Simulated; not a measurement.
Runs of the program on MoN2. Symmetry: C2/m, No. 12, monoclinic system. Conventional cell: a = 10.729 Å, b = 3.738 Å, c = 4.185 Å, α = 90.00°, β = 112.27°, γ = 90.00°. Mo (site symmetry m) is surrounded by 4 N at 1.84 to 2.01 Å. Around N (site symmetry m) lie 2 Mo at 1.84 to 2.01 Å. N (site symmetry m) has 3 Mo at 1.97 to 2.16 Å as nearest neighbours. The cell comes from a database or a generator and needn't be the stable form of this composition.

```tsv
level	cutoff (eV)	gap on the mesh (eV)	pressure (GPa)	relaxed volume (Å³/atom)
PBE	420	none	0.0	(a)
RPBE	420	none	0.0	(b)
PBEsol	420	none	0.0	11.55
BLYP	420	none	0.0	13.30
revPBE	420	none	0.0	13.03
LDA	420	none	0.0	11.31
r2SCAN	500	none	0.0	12.51
```

Alike in all rows: task relaxation of cell and atoms; potentials or basis built-in PAW; no spin polarisation; cell relaxed; k mesh 8 × 8 × 7; smearing fermi-dirac 0.05 eV.

Task: Fill in the values left out.

Result: (a) 12.72; (b) 13.18.

Caveats: the plane-wave basis is chosen anew once the cell has moved, so the energies of steps on either side of that aren't comparable; the PAW data sets come from PBE, with cores solved anew for the run's functional, which leaves a small shift of forces and pressure (some runs).

A k mesh can miss the band edges, and the runs leave out spin-orbit coupling on Mo.

A gap of «none» marks a metal or a gap under the smearing width.

Wall-clock times with 6 atoms in the input: RPBE cell relaxation, 46 s; revPBE cell relaxation, 48 s; PBE cell relaxation, 50 s; BLYP cell relaxation, 51 s; r2SCAN cell relaxation, 85 s; LDA cell relaxation, 1.7 min; PBEsol cell relaxation, 2 min. They ran on 2 threads of AMD EPYC 9R45 (Zen 5). The times give a sense of scale, and aren't a controlled comparison. The hosts were shared, and the program was a development build.
